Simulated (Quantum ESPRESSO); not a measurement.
CuNiAu: band structure with PBEsol

CuNiAu:

```xyz
3
Lattice="2.7458 0.0000 0.0000 -1.3729 2.3780 0.0000 0.0000 0.0000 6.3410" Properties=species:S:1:pos:R:3 pbc="T T T"
Au    0.0000    1.5853    6.3274
Cu    0.0000    0.0000    2.2252
Ni    1.3729    0.7927    4.1294
```

The cell comes from a database or a generator and needn't be the stable form of this composition.

```
Program             : Quantum ESPRESSO 7.5
Task                : band structure
Functional          : PBEsol
Potentials or basis : GBRV 1.5 PBEsol
Cutoff              : 762 eV
Density cutoff      : 6095 eV
k mesh              : 11 × 11 × 4
Occupations         : fermi-dirac, width 0.05 eV
Spin                : collinear spin, ferromagnetic start
Starting moments    : [0.0, 0.6, 1.0] μB
Mixing beta         : 0.3
Most SCF iterations : 120
SCF threshold       : 6e-10 Ry
```

```json
{
 "Pressure": "-7.5 GPa",
 "Largest force": "0.050 eV/Å",
 "Band gap on the k mesh": "none (metal or under the smearing width)",
 "Net moment": "0.00 μB per cell",
 "Absolute moment": "0.00 μB per cell",
 "Valence electrons inside the program's atomic spheres": "Au 8.95; Cu 17.59; Ni 16.56"
}
```

Forces in eV/Å, atoms in the order of the input:
```
Au   0.000  0.000 -0.018
Cu   0.000  0.000 -0.032
Ni   0.000  0.000  0.050
```

Levels at the corners of the path, in eV from the Fermi level:
Spin up:
| point | band 22 | band 23 | band 24 | band 25 | band 26 | band 27 |
| --- | --- | --- | --- | --- | --- | --- |
| Γ | -1.30 | -1.00 | -1.00 | -0.40 | -0.40 | 9.55 |
| M | -0.35 | -0.03 | 0.75 | 1.34 | 1.71 | 4.82 |
| K | -0.90 | -0.47 | 2.61 | 3.36 | 3.36 | 6.06 |
| Γ | -1.30 | -1.00 | -1.00 | -0.40 | -0.40 | 9.55 |
| A | -0.98 | -0.98 | -0.31 | -0.31 | -0.02 | 4.97 |
| L | -0.73 | -0.55 | -0.03 | 1.26 | 1.96 | 3.91 |
| H | -0.79 | -0.33 | 3.30 | 3.73 | 3.78 | 4.21 |
| A | -0.98 | -0.98 | -0.31 | -0.31 | -0.02 | 4.97 |
| L | -0.73 | -0.55 | -0.03 | 1.26 | 1.96 | 3.91 |
| M | -0.35 | -0.03 | 0.75 | 1.34 | 1.71 | 4.82 |
| K | -0.90 | -0.47 | 2.61 | 3.36 | 3.36 | 6.06 |
| H | -0.79 | -0.33 | 3.30 | 3.73 | 3.78 | 4.21 |
Spin down:
```tsv
point	band 21	band 22	band 23	band 24	band 25	band 26	band 27	band 28
Γ	-1.90	-1.30	-1.00	-1.00	-0.40	-0.40	9.55	10.16
M	-0.67	-0.35	-0.03	0.75	1.34	1.71	4.82	5.34
K	-0.98	-0.90	-0.47	2.61	3.36	3.36	6.06	6.74
Γ	-1.90	-1.30	-1.00	-1.00	-0.40	-0.40	9.55	10.16
A	-1.69	-0.98	-0.98	-0.31	-0.31	-0.02	4.97	15.56
L	-0.81	-0.73	-0.55	-0.03	1.26	1.96	3.91	8.18
H	-0.96	-0.79	-0.33	3.30	3.73	3.78	4.21	4.95
A	-1.69	-0.98	-0.98	-0.31	-0.31	-0.02	4.97	15.56
L	-0.81	-0.73	-0.55	-0.03	1.26	1.96	3.91	8.18
M	-0.67	-0.35	-0.03	0.75	1.34	1.71	4.82	5.34
K	-0.98	-0.90	-0.47	2.61	3.36	3.36	6.06	6.74
H	-0.96	-0.79	-0.33	3.30	3.73	3.78	4.21	4.95
```

It took 3.6 min on 2 MPI ranks on Arm Neoverse V2, on a shared host, peak memory 0.56 GiB a rank.

Caveat: some levels on the path didn't converge; spin-orbit coupling is left out, which moves the levels of the heavy elements.
